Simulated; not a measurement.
Runs of the program on PtSe2 (Sudovikovite). The structure is trigonal, space group P-3m1 (No. 164). Conventional cell: a = 3.724 Å, b = 3.724 Å, c = 5.062 Å, α = 90.00°, β = 90.00°, γ = 120.00°. Pt (site symmetry -3m) has 6 Se at 2.49 Å as nearest neighbours. Se (site symmetry 3m) has 3 Pt at 2.49 Å as nearest neighbours.

```tsv
task	level	cell	k mesh	cutoff (eV)	points for each segment of the path	mesh quality	gap on the mesh (eV)	pressure (GPa)	relaxed volume (Å³/atom)
band structure	r2SCAN50	as given	4 × 4 × 3	500	4	coarse	1.54	-2.1	-
relaxation of cell and atoms	RPBE+D3(BJ)	relaxed	8 × 8 × 5	420	-	not flagged	-	0.0	16.38
phonons	LDA	as given	6 × 6 × 4	420	-	not flagged	none	-	-
phonons	PBEsol	as given	6 × 6 × 4	420	-	not flagged	none	-	-
relaxation of cell and atoms	RPBE+D4	relaxed	8 × 8 × 5	420	-	not flagged	-	0.0	(a)
```

Alike in all rows: potentials or basis built-in PAW; no spin polarisation; smearing fermi-dirac 0.05 eV.

**Question.** Estimate the missing entries.

**Answer.** (a) 19.09.

Caveats: some runs use coarse meshes; the PAW data sets come from PBE, with cores solved anew for the run's functional, which leaves a small shift of forces and pressure; the plane-wave basis is chosen anew once the cell has moved, so the energies of steps on either side of that aren't comparable (some runs); spin-orbit coupling is left out, which moves the levels of the heavy elements (some runs); the thresholds are loose for stress (some runs); the volume moved by over 15 % (some runs); the volume moved by -19 % from the deposited cell, more than functionals usually miss (some runs).

A k mesh can miss the band edges, and the runs leave out spin-orbit coupling on Pt, Se.

A gap of «none» marks a metal or a gap under the smearing width.

Wall time of the runs: RPBE+D4 cell relaxation (3 atoms), 27 s; RPBE+D3(BJ) cell relaxation (3 atoms), 31 s; LDA phonon run, 38 s; PBEsol phonon run, 41 s; r2SCAN50 band structure (3 atoms), 9 min. They ran on 2 threads of Intel Xeon at 2.5 GHz (Skylake/Cascade Lake). Launch command: `dft run input.yaml --threads 2 --pin off --max-ram 5632MiB --backend cpu --events-out ev --progress --plain --runs-dir out`. This isn't a like-for-like benchmark. The hosts were shared, and the program was a development build.
